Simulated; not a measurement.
# NbB2

The computed numbers are results of r²SCAN, scalar-relativistic (no spin polarisation) in a plane-wave PAW code at 500 eV, Γ-centred 12×12×10 mesh, 0.05 eV Gaussian smearing. The datasets are the program's generated set soft_2.

```cif
data_structure
_symmetry_space_group_name_H-M 'P 1'
_symmetry_Int_Tables_number 1
_cell_length_a 3.1012
_cell_length_b 3.1012
_cell_length_c 3.3251
_cell_angle_alpha 90.000
_cell_angle_beta 90.000
_cell_angle_gamma 120.000
_cell_volume 27.69
loop_
_atom_site_label
_atom_site_type_symbol
_atom_site_fract_x
_atom_site_fract_y
_atom_site_fract_z
_atom_site_occupancy
Nb1 Nb 0.00000 0.00000 0.00000 1
B1 B 0.33333 0.66667 0.50000 1
B2 B 0.66667 0.33333 0.50000 1
```

The chain of runs began from a cell as deposited in COD, expanded in volume.

Cell and atoms are those of this level's equilibrium.

Path: Γ–M–K–Γ–A–L–H–A | L–M | H–K, with Γ = (0.000, 0.000, 0.000), M = (0.500, 0.000, 0.000), K = (0.333, 0.333, 0.000), A = (0.000, 0.000, 0.500), L = (0.500, 0.000, 0.500), H = (0.333, 0.333, 0.500) in reciprocal vectors of the calculation's cell.

Question: Is it a metal or an insulator, and if it has a gap, where are the band edges on this path?

Answer: A metal: bands cross the Fermi level.

Bands as a text map, energy in eV from the Fermi level (dashes), each leg drawn with the same width:
```
  2.86 |          *      *                                  ****           
  2.57 | * ** ***          **  *         **          **       * ***   *    
  2.29 |     *  *  *   *    *              *********      *        **      
  2.00 |  * * *  *  *     **           * **         **     *         *     
  1.71 |   * * *  *         *   *       **            *        * **   **   
  1.43 | **          *     *            *            **     *          **  
  1.14 |*** *      *  *     **         *               *        *        **
  0.86 |   *               *  *  *    * *              **       *       *  
  0.57 |    **      *     *        ****                * *   ***           
  0.29 |      **     *    *    *      *               *          **      * 
  0.00 |--------------*--*--------*----*----------------------------------*
 -0.29 |        *      **                                                  
 -0.57 |             * *        *    **                **                  
 -0.86 |         *       *       * * *                                     
 -1.14 |                         *  **                  **                 
 -1.43 |            *             *                                        
 -1.71 |          *     *       *  * *                  *                  
 -2.00 |           *    *           *                    *                 
 -2.29 |           *           *      *                                    
 -2.57 |          *      *         *                   *                   
 -2.86 |                                                                   
 -3.14 |            *  *      *   *  * *                                   
 -3.43 |*        *        *  *       *                * *                  
 -3.71 | *           *      *    *      *  **             **               
 -4.00 |  ***   *     *    *    *        **  **             *            **
 -4.29 | *****             **  *      *        **    *       *         **  
 -4.57 |**** ***     * *  *****       *          ** *  *      *********    
 -4.86 | *  *       *       * *                  * *          ***          
        Γ      M      K      Γ      A      L      H      AL       MH      K
```

The calculation's cell holds 19 valence electrons, an odd number. Without magnetic order each band takes two, so one stays part-filled and the crystal must be a metal. (Only strong correlation, outside this picture, could make a Mott insulator of it.)

Run time: 9.2 s on 4 threads of Arm Neoverse V2, with other jobs on the host, peak memory 0.43 GiB.

Spin polarisation wasn't tried.
